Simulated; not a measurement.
## ThSiO4: a ladder of calculations

Cell of run 1: an entry of the Crystallography Open Database (COD), atoms as given.

Space group P2_1/c (No. 14); a = 6.5000, b = 6.9740, c = 8.0973 Å, β = 125.95°.

| site | Wyckoff | site symmetry | x | y | z |
| --- | --- | --- | --- | --- | --- |
| Th | 4e | 1 | 0.8160 | 0.1550 | 0.7172 |
| Si | 4e | 1 | 0.3097 | 0.1616 | 0.6980 |
| O9 | 4e | 1 | 0.1067 | 0.3388 | 0.6100 |
| O13 | 4e | 1 | 0.3431 | 0.1060 | 0.5197 |
| O17 | 4e | 1 | 0.6029 | 0.2122 | 0.8784 |
| O21 | 4e | 1 | 0.8175 | 0.4976 | 0.7549 |

One atom of each set is listed.

Relaxed positions (PBE, cell held):

Th (0.8160, 0.1542, 0.7173)
Si (0.3105, 0.1627, 0.6981)
O9 (0.1066, 0.3405, 0.6111)
O13 (0.3460, 0.1066, 0.5198)
O17 (0.6044, 0.2141, 0.8813)
O21 (0.8233, 0.4974, 0.7506)

All runs are DFT with the program (plane waves and PAW, scalar-relativistic unless spin–orbit coupling is named, Γ-centred meshes, Fermi–Dirac smearing where given) in this cell.

Run 1: PBE, atoms as given; 420 eV, 4×3×3 k-points, smearing 0.02 eV.
Run 2: PBE, atoms relaxed; 420 eV, 4×3×3 k-points, smearing 0.02 eV.
Run 3: r2SCAN, at the relaxed atoms; 500 eV, 4×3×3 k-points, smearing 0.02 eV.
Run 4: PBE with spin–orbit coupling, at the relaxed atoms; 420 eV, 4×3×3 k-points, smearing 0.02 eV.

| run | Th V_zz (η) | Si V_zz (η) | O13 V_zz (η) | O17 V_zz (η) | O21 V_zz (η) |
| --- | --- | --- | --- | --- | --- |
| 1 | 34.7 (0.47) | -2.18 (0.75) | 3.02 (0.67) | 3.87 (0.74) | 3.72 (0.65) |
| 2 | 34.1 (0.47) | -1.89 (0.52) | 3.46 (0.55) | 4.21 (0.63) | 4.57 (0.48) |
| 3 | 35.1 (0.47) | -1.93 (0.51) | 3.45 (0.52) | 4.22 (0.58) | 4.53 (0.46) |
| 4 | ? | ? | ? | ? | ? |

V_zz in 10²¹ V/m²; 5 of the 6 sets of like atoms are followed.

Question: Estimate the row of run 4.

Answer: Th: 34.7 (0.47); Si: -1.88 (0.52); O13: 3.47 (0.56); O17: 4.23 (0.64); O21: 4.59 (0.49). It lies nearest to run 2, from whose tensors on these sites it differs by 0.64 at most (largest principal value of the difference, on Th). Taken one at a time, the positions of the atoms (as given or relaxed) move the tensors on these sites by up to 4.84 (largest principal value of the change, on Th), the functional (r2SCAN with its higher cutoff) by 0.99 (Th), spin–orbit coupling by 0.64 (Th).

In runs 1, 3 the atoms aren't at the calculated equilibrium (largest force 2.0, 0.45 eV/Å). The cell isn't the equilibrium one in run 1 (calculated pressure 6 GPa), and the entry's cell may itself be off.

Run times: 4 timed runs behind this (inputs of 24 atoms) took 64 s to 10 min of wall time each, on one thread of Intel Xeon Platinum 8175M (Skylake/Cascade Lake). Launch command: `dft run input.yaml --threads 1 --pin off --max-ram 3072MiB --backend cpu --events-out ev --progress --plain --runs-dir out`. The hosts were shared, and the program was a development build.
